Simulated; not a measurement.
Crystal: Cr.

```xyz
2
Lattice="2.7140 0.0000 0.0000 -1.3570 2.3504 0.0000 0.0000 0.0000 4.4100" Properties=species:S:1:pos:R:3 pbc="T T T"
Cr    1.3570    0.7835    3.3075
Cr    0.0000    1.5669    1.1025
```

This isn't the form of Cr at room conditions, which is bcc.

| Item | Value |
| --- | --- |
| Program | unnamed code |
| Task | relaxation of cell and atoms |
| Functional | PBEsol0 |
| Potentials or basis | built-in PAW |
| Cutoff | 420 eV (not typed: the program's choice for these potentials) |
| k mesh | 6 × 6 × 3 |
| Occupations | fermi-dirac, width 0.05 eV |
| Spin | collinear spin, ferromagnetic start |
| Starting moments | [3.0, 3.0] μB |

At the start: volume 14.07 Å³/atom.

Problem. Where does the relaxation end?

Solution. It ends after 8 steps and the volume is 11.51 Å³/atom (-18.2 %); space group P6_3/mmc (No. 194, to 0.05 Å); moment 2.76 μB per cell.

Step by step:
| step | energy change (eV) | largest force (eV/Å) | volume (Å³) |
| --- | --- | --- | --- |
| 1 | 0.0000 | 0.0000 | 28.13 |
| 2 | -0.5426 | 0.0000 | 24.24 |
| 3 | -0.5893 | 0.0000 | 22.78 |
| 4 | -0.5909 | 0.0000 | 23.09 |
| 5 | -0.5912 | 0.0000 | 23.01 |
| 6 | -0.5873 | 0.0000 | 23.01 |
| 7 | -0.5873 | 0.0000 | 23.02 |
| 8 | -0.5873 | 0.0000 | 23.02 |

Final structure:
```xyz
2
Lattice="2.5351 0.0000 0.0000 -1.2676 2.1955 0.0000 0.0000 0.0000 4.1353" Properties=species:S:1:pos:R:3 pbc="T T T"
Cr    1.2676    0.7318    3.1015
Cr    0.0000    1.4636    1.0338
```

Caveat: the k mesh is coarse (spacing up to 0.47 Å⁻¹), so the values aren't converged, least of all with exact exchange; the magnetic or orbital state may not be the lowest; the volume moved by over 15 %; the plane-wave basis is chosen anew once the cell has moved, so the energies of steps on either side of that aren't comparable; the volume moved by -18 % from the deposited cell, more than functionals usually miss; the PAW data sets come from PBE, with cores solved anew for the run's functional, which leaves a small shift of forces and pressure.

Run time: a run of the PBEsol0 cell relaxation behind this (2 atoms in its input) took 2.1 min on 2 threads of Arm Neoverse V2, with a peak memory of 0.63 GiB. Command: `dft run input.yaml --threads 2 --pin off --max-ram 5632MiB --backend cpu --events-out ev --progress --plain --runs-dir out`. The host was shared with other jobs. The program was a development build.
